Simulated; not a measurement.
Crystal: NbRh.

```
CELL_PARAMETERS angstrom
2.84200 0.00000 0.00000
0.00000 2.84200 0.00000
0.00000 0.00000 3.80900
ATOMIC_POSITIONS crystal
Rh 0.50000 0.50000 0.50000
Nb 0.00000 0.00000 0.00000
```

Base run:

* Program: an electronic-structure code
* Functional: r2SCAN
* Potentials or basis: all-electron LAPW, scalar-relativistic
* Cutoff: 247 eV (chosen from the basis error)
* Basis error allowed: 0.001 eV/atom
* k mesh: 9 × 9 × 7
* Occupations: fermi-dirac, width 0.05 eV
* Spin: no spin polarisation
* Hubbard terms: Nb d U = 5 eV, Rh d U = 5 eV

Its results: band gap on the k mesh none (metal or under the smearing width); pressure 10.2 GPa.

Task: The run is repeated on the same cell with these changes: functional from r2SCAN to PBE; hubbard terms from Nb d U = 5 eV, Rh d U = 5 eV to none. What comes out?

Result: Band gap on the k mesh none (metal or under the smearing width); pressure 7.3 GPa.

Several settings changed at once, so the effect can't be laid on one alone.

Caveats: U is the effective U less J, on atomic orbitals that reach past the spheres (some runs); U without spin polarisation on a metal has little footing (some runs); the U is typed as a test and isn't derived for this compound (some runs); the density of states is complete only up to the lowest level of the last band computed (some runs).

Time and hardware: of two timed runs behind this (inputs of 2 atoms), the shorter took 20 s of wall time and the longer 74 s, on one thread of Arm Neoverse N1 or Arm Neoverse V2. Among them: PBE single point, 20 s. Launch command: `dft run input.yaml --threads 1 --pin off --max-ram 3072MiB --backend cpu --events-out ev --progress --plain --runs-dir out`. The hosts were shared, so the times are rough. The program was a development build.
